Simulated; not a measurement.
The calculation used DFT PBEsol, scalar-relativistic, plane waves, PAW.

Plane waves to 420 eV, a k mesh through Γ of 6×6×6 on the computed 4-atom cell and Gaussian smearing (0.02 eV); no spin polarisation.

```
CELL_PARAMETERS angstrom
5.34913 0.00000 0.00000
0.00000 5.34913 0.00000
0.00000 0.00000 4.50534
ATOMIC_POSITIONS crystal
Ba 0.00000 0.50000 0.29393
Ba 0.50000 0.00000 0.70607
S 0.50000 0.50000 0.00000
S 0.00000 0.00000 0.00000
```

(1) Is this geometry at equilibrium? Which atom feels the largest force?

(2) Give all forces and the stress.

Results:

(1) It isn't. Atom 1 (Ba) feels (0.00, 0.00, 0.23) eV/Å, 0.231 eV/Å in size, and symmetry-related atoms feel the same size.

(2)
```tsv
atom	Fx	Fy	Fz
Ba1	0.000	0.000	0.231
Ba2	0.000	0.000	-0.231
S3	0.000	0.000	0.000
S4	0.000	0.000	0.000
```
Stress (GPa, compression positive):
```
 1.75  0.00  0.00
 0.00  1.75  0.00
 0.00  0.00 -3.45
```

This form isn't the usual stable structure of the compound.

The PBEsol single point behind this (4 atoms in its input) needed 13 s of wall time on one thread (processor not recorded). Launch command: `dft run input.yaml --threads 1 --pin off --max-ram 1331MiB --backend cpu --events-out ev --progress --plain --runs-dir out`. The program was a development build.
